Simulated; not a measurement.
This is a one-shot G0W0 calculation with a plane-wave code on a 4-atom cell of AlGaN2 from a materials database; the level of theory is G0W0@r2SCAN with 70 empty bands, a screening cutoff of 80 eV and a 9×9×4 mesh. The cell was relaxed beforehand with r2SCAN.

```yaml
crystal:
  lattice:
    - [3.1434241443, 0.0, 0.0]
    - [-1.5717120722, 2.7222851639, 0.0]
    - [0.0, 0.0, 5.0929817102]
  atoms:
    - { symbol: Al, position: [0.0, 0.0, 0.9993285622] }
    - { symbol: Ga, position: [0.6666666667, 0.3333333333, 0.4973266708] }
    - { symbol: "N", position: [0.6666666667, 0.3333333333, 0.1121797162] }
    - { symbol: "N", position: [0.0, 0.0, 0.6275650607] }
kpoints:
  mp_grid: { grid: [9, 9, 4] }
hamiltonian:
  xc: r2scan
scf:
  occupations: { method: fixed }
gw:
  n_empty_bands: 70
  ecut_chi: 80
  qp_bands: [v2, c2]
  qp_kpoints: band_edges
  screening: { model: contour_deformation }
```

Some lines of the output have been replaced by numbered gaps.
```
Functional definition: r2SCAN
Crystal: 4 atoms, lattice volume = 43.582 Å³
Basis set: ecut = 500 eV, 1099 PW (Γ)
Bands: 17, of which v1, the nominal top of the filled ones, is band 13 counted from 1 (12 counted from 0)
[1]
SCF 1 converged in 8 iterations: F = -5104.841080 eV  dr2 = 2.22e-9
SCF converged after 8 iterations
Free energy (F): -5104.841080 eV
Fermi energy:    8.316055 eV
--- G₀W₀: contour deformation, 6 samples at zero and on the imaginary axis and 2 off it, 324 q-points, 70 empty bands' worth ---
    ik  band        ε_KS         Σx   Σc(E_QP)       V_xc       Z   E_QP_lin       E_QP  E_QP is
     0    12      8.3161   -23.3564     3.2438   -19.8910  0.7967     8.0941     8.0944  root
     0    13  [2]
     0    14     11.7110   -10.6444    -3.5431   -15.0148  0.8286    12.5422    12.5382  root
     0    15     14.5699    -8.6722    -4.1204   -13.5282  0.8327    15.3094    15.3055  root
     1    12      8.2230   -23.3841     3.2684   -19.8788  0.7963     7.9858     7.9862  root
     1    13  [3]
     1    14  [4]
     1    15     14.6772    -8.7508    -4.1305   -13.6489  0.8290    15.4494    15.4449  root
     2    12      8.1094   -23.4459     3.2867   -19.9059  0.7958     7.8556     7.8562  root
     2    13      8.1094   -23.4459     3.2867   -19.9059  0.7958     7.8556     7.8562  root
     2    14     13.8026   -10.7090    -3.9886   -15.7352  0.8198    14.8485    14.8403  root
     2    15     14.6371    -9.1178    -4.0340   -13.9642  0.8206    15.4548    15.4495  root
     3    12      8.1240   -22.7899     3.3069   -19.2397  0.7955     7.8802     7.8807  root
     3    13      8.2009   -23.2138     3.2784   -19.7006  0.7962     7.9657     7.9661  root
     3    14     12.4968   -11.0722    -3.5103   -15.4859  0.8229    13.4052    13.4001  root
     3    15     15.2076    -8.9226    -4.1827   -13.9186  0.8278    16.0261    16.0209  root
     4    12      7.8651   -22.8865     3.3316   -19.2632  0.7952     7.5727     7.5735  root
     4    13      8.0559   -23.1609     3.2978   -19.6070  0.7957     7.7993     7.7999  root
     4    14     13.2811   -11.0145    -3.6809   -15.6732  0.8187    14.2655    14.2588  root
     4    15     15.2793    -8.9754    -4.2033   -14.0132  0.8244    16.1195    16.1138  root
     5    12      7.4891   -22.8531     3.3315   -19.1794  0.7942     7.1459     7.1469  root
     5    13      7.9053   -23.2417     3.3132   -19.6498  0.7952     7.6259     7.6266  root
     5    14  [5]
     5    15     15.0512    -9.2331    -4.0705   -14.1331  0.8177    15.8865    15.8806  root
     6    12      7.7794   -22.7213     3.3341   -19.0853  0.7949     7.4768     7.4776  root
     6    13      8.0885   -23.2374     3.3016   -19.6818  0.7958     7.8340     7.8345  root
     6    14     13.2644   -10.9673    -3.6781   -15.6169  0.8189    14.2425    14.2359  root
     6    15     15.2817    -9.0209    -4.2057   -14.0714  0.8237    16.1323    16.1265  root
     7    12      7.7875   -22.5014     3.3565   -18.8575  0.7943     7.4994     7.5001  root
     7    13      7.9201   -22.9116     3.3513   -19.2919  0.7951     7.6512     7.6518  root
     7    14     13.7340   -10.5626    -3.8445   -15.3821  0.8177    14.7162    14.7089  root
     7    15     15.8399    -8.0399    -4.2953   -13.1052  0.8272    16.6148    16.6099  root
    11    12      7.1511   -21.8805     3.4128   -18.0926  0.7922     6.7747     6.7760  root
    11    13      7.6209   -22.6381     3.4174   -18.9168  0.7939     7.3162     7.3170  root
    11    14     14.4519    -8.8947    -4.0474   -13.7234  0.8252    15.2380    15.2332  root
    11    15     15.1721    -7.6762    -4.1914   -12.5962  0.8255    15.9050    15.9006  root
  […]
```

The points are ik 0 = (0, 0, 0) (Γ), ik 1 = (0, 0, 1/4), ik 2 = (0, 0, -1/2), ik 3 = (0, 0.111, 0), ik 4 = (0, 0.111, 1/4), ik 5 = (0, 0.111, -1/2), ik 6 = (0, 0.111, -1/4), ik 7 = (0, 0.222, 0), ik 11 = (0, 1/3, 0), ik 12 = (0, 1/3, 1/4), ik 13 = (0, 1/3, -1/2), ik 14 = (0, 1/3, -1/4); band 13 is the last filled one.

**Question.** What stood in the gaps? They hold quasiparticle rows, the symmetry found.

**Answer.**
```
[1]
Symmetry: 6 space group operations
Space group: P3m1 (ITA 156)
[2]
     0    13      8.3161   -23.3564     3.2438   -19.8910  0.7967     8.0941     8.0944  root
[3]
     1    13      8.2230   -23.3841     3.2684   -19.8788  0.7963     7.9858     7.9862  root
[4]
     1    14     12.7476   -11.0642    -3.5843   -15.5837  0.8224    13.6885    13.6828  root
[5]
     5    14     14.2988   -10.7560    -4.0843   -15.9413  0.8136    15.4100    15.3998  root
```
The trailing digits, and the zero of the energies, depend on the potentials and thresholds.

Command: `dft run input.yaml --threads 2 --pin off --max-ram 3686MiB --backend cpu --events-out ev --progress --plain --runs-dir out`. It took 3.8 min on 2 threads of Arm Neoverse V1, with other jobs on the host, load about 0.3 per core; peak host memory 0.49 GiB.

Calculated for a static, non-magnetic cell.

With a shallow d shell on the cation, G0W0 converges slowly in bands and cutoff, so these values are in doubt.
